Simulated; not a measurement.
## Orbital-resolved density of states of LuAl₃

```xyz
4
Lattice="4.1685 0.0000 0.0000 0.0000 4.1685 0.0000 0.0000 0.0000 4.1685" Properties=species:S:1:pos:R:3 pbc="T T T"
Lu    0.0000    0.0000    0.0000
Al    0.0000    2.0843    2.0843
Al    2.0843    2.0843    0.0000
Al    2.0843    0.0000    2.0843
```

Atom numbers follow the list: Lu1, Al2, Al3, Al4.

Structure from Materials Project entry mp-2805 (possibly hypothetical), not relaxed further.

No spin–orbit coupling, which matters for the heavy atoms here.

Theory: DFT, PBEsol, all-electron LAPW, scalar-relativistic.

Numerical set-up: a Γ-centred 10×10×10 k mesh, Fermi–Dirac smearing of 0.05 eV, basis error target 1 meV/atom, no spin polarisation.

States per eV for one atom of each kind, in 0.4 eV bins named by their centres, from the Fermi level, projected on a minimal set of Löwdin-orthogonalised atomic shells; orbitals are real harmonics on the Cartesian axes, equal curves share a column, and empty bins are left out, as is all above 3.4 eV, near the top of the computed bands.

Lu1 4f:

```
# E all fz3 fxz2=fyz2 fz(x2-y2) fxyz fx(x2-3y2)=fy(3x2-y2)
-5.9 0.01 0.00 0.00 0.00 0.00 0.00
-5.5 0.04 0.01 0.01 0.01 0.00 0.01
-5.1 0.28 0.03 0.05 0.07 0.01 0.04
-4.7 32.23 4.73 4.53 4.41 4.81 4.61
-4.3 1.99 0.18 0.34 0.44 0.12 0.28
-3.9 0.19 0.02 0.03 0.04 0.01 0.03
-3.5 0.07 0.01 0.01 0.01 0.01 0.01
-3.1 0.03 0.00 0.00 0.00 0.01 0.00
-2.7 0.02 0.00 0.00 0.00 0.01 0.00
-2.3 0.01 0.00 0.00 0.00 0.00 0.00
-1.9 0.01 0.00 0.00 0.00 0.00 0.00
-1.5 0.01 0.00 0.00 0.00 0.00 0.00
-1.1 0.01 0.00 0.00 0.00 0.00 0.00
0.1 0.01 0.00 0.00 0.00 0.00 0.00
0.9 0.01 0.00 0.00 0.00 0.00 0.00
1.3 0.01 0.00 0.00 0.00 0.00 0.00
```

Lu1 5d:

```
# E all dz2=dx2-y2 dxz=dyz=dxy
-9.1 0.01 0.00 0.00
-8.7 0.02 0.00 0.00
-8.3 0.03 0.00 0.01
-7.9 0.05 0.00 0.02
-7.5 0.08 0.00 0.03
-7.1 0.12 0.01 0.04
-6.7 0.13 0.02 0.03
-6.3 0.11 0.02 0.02
-5.9 0.13 0.03 0.02
-5.5 0.18 0.03 0.04
-5.1 0.29 0.03 0.08
-4.7 0.28 0.04 0.07
-4.3 0.30 0.06 0.06
-3.9 0.26 0.07 0.04
-3.5 0.31 0.08 0.05
-3.1 0.37 0.11 0.05
-2.7 0.35 0.09 0.06
-2.3 0.52 0.13 0.09
-1.9 0.94 0.21 0.17
-1.5 0.93 0.16 0.21
-1.1 0.55 0.06 0.14
-0.7 0.50 0.03 0.15
-0.3 0.55 0.05 0.15
0.1 0.43 0.05 0.11
0.5 0.33 0.04 0.09
0.9 0.76 0.11 0.18
1.3 0.64 0.11 0.14
1.7 0.65 0.20 0.09
2.1 0.81 0.21 0.13
2.5 0.96 0.21 0.18
2.9 1.08 0.25 0.19
3.3 1.19 0.39 0.14
```

Al2 3p:

```
# E all pz=py px
-9.5 0.02 0.00 0.01
-9.1 0.04 0.01 0.02
-8.7 0.06 0.01 0.03
-8.3 0.08 0.02 0.05
-7.9 0.11 0.02 0.07
-7.5 0.12 0.02 0.08
-7.1 0.12 0.02 0.08
-6.7 0.13 0.03 0.07
-6.3 0.12 0.04 0.04
-5.9 0.16 0.06 0.04
-5.5 0.18 0.07 0.04
-5.1 0.19 0.07 0.04
-4.7 0.19 0.07 0.05
-4.3 0.16 0.06 0.04
-3.9 0.16 0.06 0.04
-3.5 0.25 0.09 0.07
-3.1 0.26 0.09 0.07
-2.7 0.32 0.12 0.08
-2.3 0.49 0.19 0.11
-1.9 0.59 0.22 0.14
-1.5 0.51 0.18 0.14
-1.1 0.25 0.10 0.06
-0.7 0.20 0.08 0.03
-0.3 0.21 0.08 0.05
0.1 0.18 0.06 0.06
0.5 0.16 0.04 0.07
0.9 0.34 0.11 0.12
1.3 0.30 0.10 0.10
1.7 0.26 0.07 0.13
2.1 0.14 0.04 0.05
2.5 0.26 0.07 0.13
2.9 0.24 0.08 0.08
3.3 0.31 0.09 0.12
```

Lu1 6s:

```
# E all
-9.9 0.01
-9.5 0.06
-9.1 0.07
-8.7 0.06
-8.3 0.06
-7.9 0.05
-7.5 0.03
-7.1 0.03
-6.7 0.04
-6.3 0.05
-5.9 0.06
-5.5 0.06
-5.1 0.03
-4.7 0.02
-4.3 0.01
-3.9 0.02
-3.5 0.05
-3.1 0.05
-2.7 0.04
-2.3 0.03
-1.9 0.02
-1.5 0.01
-1.1 0.01
-0.7 0.01
-0.3 0.02
0.1 0.04
0.5 0.04
0.9 0.10
1.3 0.11
1.7 0.18
2.1 0.44
2.5 0.15
2.9 0.11
3.3 0.13
```

Al2 3s:

```
# E all
-9.9 0.01
-9.5 0.04
-9.1 0.06
-8.7 0.07
-8.3 0.09
-7.9 0.12
-7.5 0.11
-7.1 0.10
-6.7 0.09
-6.3 0.09
-5.9 0.11
-5.5 0.14
-5.1 0.22
-4.7 0.18
-4.3 0.14
-3.9 0.10
-3.5 0.09
-3.1 0.09
-2.7 0.07
-2.3 0.05
-1.9 0.04
-1.5 0.03
-1.1 0.02
-0.7 0.02
-0.3 0.03
0.1 0.06
0.5 0.06
0.9 0.12
1.3 0.10
1.7 0.09
2.1 0.09
2.5 0.11
2.9 0.12
3.3 0.11
```

The run behind this (4 atoms in its input) took 42 s (wall time) on one thread (processor not recorded). The program was a development build.
